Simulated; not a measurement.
Crystal: BaMn2Sb2.

```
Ba Sb Mn
1.0
    -2.26515    2.26515    6.47191
     2.26515   -2.26515    6.47191
     2.26515    2.26515   -6.47191
Ba Sb Mn
1 2 2
Direct
  0.00000 0.00000 0.00000
  0.36377 0.36377 0.00000
  0.63623 0.63623 0.00000
  0.25000 0.75000 0.50000
  0.75000 0.25000 0.50000
```

The cell is a database's computed one.

Base run:

```yaml
Program: an electronic-structure code
Functional: PBE
Potentials_or_basis: built-in PAW
Cutoff: "420 eV (not typed: the program's choice for these potentials)"
k_mesh: 8 × 8 × 8
Occupations: fermi-dirac, width 0.05 eV
Spin: no spin polarisation
```

Its results: band gap on the k mesh none (metal or under the smearing width); pressure -8.5 GPa; largest force 1.604 eV/Å.

Q: The run is repeated on the same cell with these changes: spin from no spin polarisation to collinear spin, ferrimagnetic start. What comes out?

A: Band gap on the k mesh none (metal or under the smearing width); pressure 0.2 GPa; net moment 0.00 μB per cell; site moments Ba +0.00; Sb +0.00; Mn +3.67, -3.67 μB; largest force 0.029 eV/Å.

Caveats: forces of over 1 eV/Å show positions far from the minimum, so gaps and moduli don't describe the material at rest (some runs).

Of two timed runs behind this (PBE single point; inputs of 5 atoms), the shorter took 10 s of wall time and the longer 58 s, on 2 threads of Arm Neoverse V2. Launch command: `dft run input.yaml --threads 2 --pin off --max-ram 5632MiB --backend cpu --events-out ev --progress --plain --runs-dir out`. The hosts were shared, so the times are rough. The program was a development build.
